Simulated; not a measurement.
## HfGe2: single point with PBE

Crystal: HfGe2.

```
Hf Ge
1.0
     1.90770   -7.50200    0.00000
     1.90770    7.50200    0.00000
     0.00000    0.00000    3.77980
Hf Ge
2 4
Direct
  0.10600 0.89400 0.25000
  0.89400 0.10600 0.75000
  0.44100 0.55900 0.25000
  0.55900 0.44100 0.75000
  0.75000 0.25000 0.25000
  0.25000 0.75000 0.75000
```

```json
{
  "Program": "unnamed code",
  "Task": "single point",
  "Functional": "PBE",
  "Potentials or basis": "built-in PAW",
  "Cutoff": "420 eV (not typed: the program's choice for these potentials)",
  "k mesh": "7 × 7 × 7",
  "Occupations": "fermi-dirac, width 0.05 eV",
  "Spin": "no spin polarisation"
}
```

| Property | Result |
| --- | --- |
| Pressure | 0.9 GPa |
| Largest force | 0.226 eV/Å |
| Band gap on the k mesh | none (metal or under the smearing width) |

Forces on the atoms (eV/Å):
```
Hf   0.000  0.112  0.000
Hf   0.000 -0.112  0.000
Ge   0.000  0.226  0.000
Ge   0.000 -0.226  0.000
Ge   0.000  0.019  0.000
Ge   0.000 -0.019  0.000
```

Stress tensor (GPa, compression positive):
```
0.42 0.00 0.00
0.00 1.18 0.00
0.00 0.00 1.05
```

Levels at points of the mesh, in eV from the Fermi level:
```
           k point  band 50  band 51  band 52  band 53  band 54  band 55  band 56  band 57  band 58  band 59
(0.00, 0.00, 0.00)    -2.84    -2.22    -2.21    -2.18    -0.26     1.50     1.61     1.81     1.86     2.05
```

Wall time 17 s on 2 threads of Intel(R) Xeon(R) Processor @ 2.70GHz, with other jobs on the host, peak memory 0.66 GiB.

The run has no spin-orbit coupling, so splittings on Hf are missing.
